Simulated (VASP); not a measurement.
Runs of VASP 6.6.1 on SnSb. It takes space group Fm-3m (No. 225, cubic). The conventional cell has a = 6.130 Å, b = 6.130 Å, c = 6.130 Å, α = 90.00°, β = 90.00°, γ = 90.00°. Sb (site symmetry m-3m) is surrounded by 6 Sn at 3.07 Å. Sn (site symmetry m-3m) is surrounded by 6 Sb at 3.07 Å. Measurements of this composition are mostly on another form, of space group No. 166.

```csv
task,level,potentials or basis,cell,cutoff (eV),smearing,gap on the mesh (eV),pressure (GPa)
density of states,LAK,"VASP PAW PBE potentials, release 54 (Sb, Sn_d)",as given,520,gaussian 0.05 eV,none,4.4
single point,LDA,"VASP PAW LDA potentials, release 64 (Sb, Sn_d)",as given,520,gaussian 0.02 eV,none,-2.5
single point,LDA,"VASP PAW LDA potentials, release 64 (Sb_d_GW, Sn_d_GW)",as given,550,gaussian 0.02 eV,none,(a)
single point,PBE+D3(BJ),"VASP PAW PBE potentials, release 64 (Sb, Sn_d)",volume scaled by 1.04,520,gaussian 0.05 eV,none,-2.8
```

Alike in all rows: no spin polarisation; k mesh 8 × 8 × 8.

**Question.** Estimate the missing entries.

**Answer.** (a) -2.7.

Caveats: the PAW data sets were made with another functional, which shifts forces and pressure a little (some runs); pairwise dispersion overbinds metals, which lowers pressure and volume (some runs).

A k mesh can miss the band edges, and the runs leave out spin-orbit coupling on Sb, Sn.

A gap of «none» marks a metal or a gap under the smearing width.

The runs don't all hold the same shells in valence.

Timing: 4 timed runs behind this (inputs of 2 atoms) took 7.6 s to 1.9 min of wall time each, on one MPI rank of Intel Xeon 6975P-C (Granite Rapids) or Intel Xeon Platinum 8488C (Sapphire Rapids). Of these: LDA single point (2 runs), 7.6 to 41 s each; PBE+D3(BJ) single point, 29 s. This isn't a like-for-like benchmark. The hosts were shared with other jobs.
